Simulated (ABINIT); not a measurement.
A calculation with ABINIT 10.8.3 (patched build) of P2W (ASE script, Cartesian positions):

The input run.py:

```python
import json, os
import numpy as np
from ase.units import GPa
from ase.calculators.abinit import Abinit, AbinitProfile
from ase.io import read

atoms = read('P2W.xyz')

profile = AbinitProfile(command='mpirun --bind-to none -np 4 abinit', pp_paths=[os.path.abspath('pseudos')])
params = dict(
    pps='pawxml', xc='PBE',
    chksymtnons=0,
    tolsym=1e-06,
    ecut=544.2277,
    pawecutdg=1088.4554,
    pawxcdev=0,
    kptopt=1,
    ngkpt=[9, 9, 6],
    nshiftk=1,
    shiftk=[0.0, 0.0, 0.0],
    ixc=11,
    nband=29,
    occopt=3,
    tsmear=0.05,
    nstep=100,
    tolvrs=1e-09,
    prtwf=0,
    prtden=0,
)

atoms.calc = Abinit(profile=profile, directory='run', **params)
energy = atoms.get_potential_energy()
forces = atoms.get_forces()
stress = atoms.get_stress()
print(f'energy {energy:.6f} eV')
print('forces (eV/A)')
print(np.round(forces, 5))
print('stress (GPa, Voigt, tension positive)', np.round(stress / GPa, 4))
json.dump(dict(energy=energy, forces=forces.tolist(), stress=stress.tolist(), cell=atoms.cell.tolist(), frac=atoms.get_scaled_positions(wrap=False).tolist()), open('results.json', 'w'))
```

File P2W.xyz:

```xyz
6
Lattice="1.5824500000 -5.5799500000 0.0000000000 1.5824500000 5.5799500000 0.0000000000 0.0000000000 0.0000000000 4.9732000000" Properties=species:S:1:pos:R:3 pbc="T T T"
W      1.5824500000      4.5405169140      2.4866000000
W      1.5824500000     -4.5405169140      0.0000000000
P      1.5824500000      2.2542998000      1.4934519600
P      1.5824500000     -2.2542998000      3.9800519600
P      1.5824500000      0.7823089900      3.0669724400
P      1.5824500000     -0.7823089900      0.5803724400
```

Potentials or basis: JTH PAW PBE v2.0.

Run with:

```bash
$ python run.py
```

**Question.** Write the same calculation in another form: native input, structure from a POSCAR.

**Answer.** As run:

The input run.abi:

```
# Pseudopotentials
pp_dirpath "./"
pseudos "W.GGA_PBE-JTH.xml, P.GGA_PBE-JTH.xml"

# Structure
structure "poscar:POSCAR"
natom 6
chkprim 0
chksymtnons 0
tolsym 1.0e-6

# Plane-wave basis
ecut 20.0
pawecutdg 40.0
pawxcdev 0

# k points
kptopt 1
ngkpt 9 9 6
nshiftk 1
shiftk 0.0 0.0 0.0

# Exchange and correlation
ixc 11

# Bands and occupations
nband 29
occopt 3
tsmear 0.05 eV

# SCF cycle
nstep 100
tolvrs 1.0e-9

# Output
iomode 3
prtwf 0
prtden 0
prteig 0
prtebands 0
enunit 2
```

File POSCAR:

```
P2W
1.0
    1.5824500000     -5.5799500000      0.0000000000
    1.5824500000      5.5799500000      0.0000000000
    0.0000000000      0.0000000000      4.9732000000
W P
2 4
Direct
    0.0931400000      0.9068600000      0.5000000000  W
    0.9068600000      0.0931400000      0.0000000000  W
    0.2980000000      0.7020000000      0.3003000000  P
    0.7020000000      0.2980000000      0.8003000000  P
    0.4299000000      0.5701000000      0.6167000000  P
    0.5701000000      0.4299000000      0.1167000000  P
```

Potentials or basis: JTH PAW PBE v2.0.

Launch:

```bash
$ mpirun --bind-to none -np 4 abinit run.abi > log 2>&1
```

Both were run:

|  | ASE script, Cartesian positions | native input, structure from a POSCAR |
| --- | --- | --- |
| Pressure | 3.6 GPa | 3.6 GPa |
| Largest force | 0.129 eV/Å | 0.129 eV/Å |
| Band gap on the k mesh | none (metal or under the smearing width) | none (metal or under the smearing width) |
| Valence electrons inside the program's atomic spheres | W 11.81; P 1.59, 1.60 | W 11.81; P 1.59, 1.60 |

Keys that steer only the numerical path or the files written may differ.

Of two timed runs behind this (PBE single point; inputs of 6 atoms), the shorter took 88 s of wall time and the longer 89 s, on 4 MPI ranks of Arm Neoverse V2. The hosts were shared with other jobs.
